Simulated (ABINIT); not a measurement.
NbRh:

```
Rh Nb
1.0
     4.51000    0.00000    0.00000
     0.00000    2.81300    0.00000
     0.00000    0.00000    4.80800
Rh Nb
2 2
Direct
  0.75000 0.50000 0.32800
  0.25000 0.50000 0.67200
  0.75000 0.00000 0.81800
  0.25000 0.00000 0.18200
```

| Item | Value |
| --- | --- |
| Program | ABINIT 10.8.3 (patched build) |
| Task | single point |
| Functional | PBEsol |
| Potentials or basis | JTH PAW PBE v2.0 |
| Cutoff | 435 eV |
| k mesh | 6 × 9 × 6 |
| Occupations | fermi-dirac, width 0.05 eV |
| Spin | no spin polarisation |

On this cell: pressure 1.4 GPa; largest force 0.643 eV/Å; band gap on the k mesh none (metal or under the smearing width).

The same run follows on a disturbed copy (atoms moved at random, drawn with an rms of 0.05 Å):

```
Rh Nb
1.0
     4.51000    0.00000    0.00000
     0.00000    2.81300    0.00000
     0.00000    0.00000    4.80800
Rh Nb
2 2
Direct
  0.75471 0.50250 0.33422
  0.24964 0.49646 0.67831
  0.74980 0.98801 0.82400
  0.25429 0.99978 0.18619
```

Q: What changes?

A: The energy (extrapolated to zero smearing) moves by +1.3 meV/atom; pressure 1.4 GPa; largest force 0.697 eV/Å; band gap on the k mesh none (metal or under the smearing width).

Forces on the atoms (eV/Å):
```
Rh  -0.044 -0.106 -0.688
Rh   0.025 -0.019  0.612
Nb   0.034  0.050 -0.399
Nb  -0.016  0.074  0.475
```

Stress tensor (GPa, compression positive):
```
 1.14 -0.04  0.13
-0.04 -2.48  0.48
 0.13  0.48  5.52
```

Caveats: the PAW data sets were made with another functional, which shifts forces and pressure a little.

Time and hardware: of two timed runs behind this (PBEsol single point; inputs of 4 atoms), the shorter took 31 s of wall time and the longer 75 s, on 4 MPI ranks of Intel Xeon 6975P-C (Granite Rapids). Launch command: `mpirun --bind-to none -np 4 abinit run.abi > log 2>&1`. The hosts were shared with other jobs, which can slow a run.
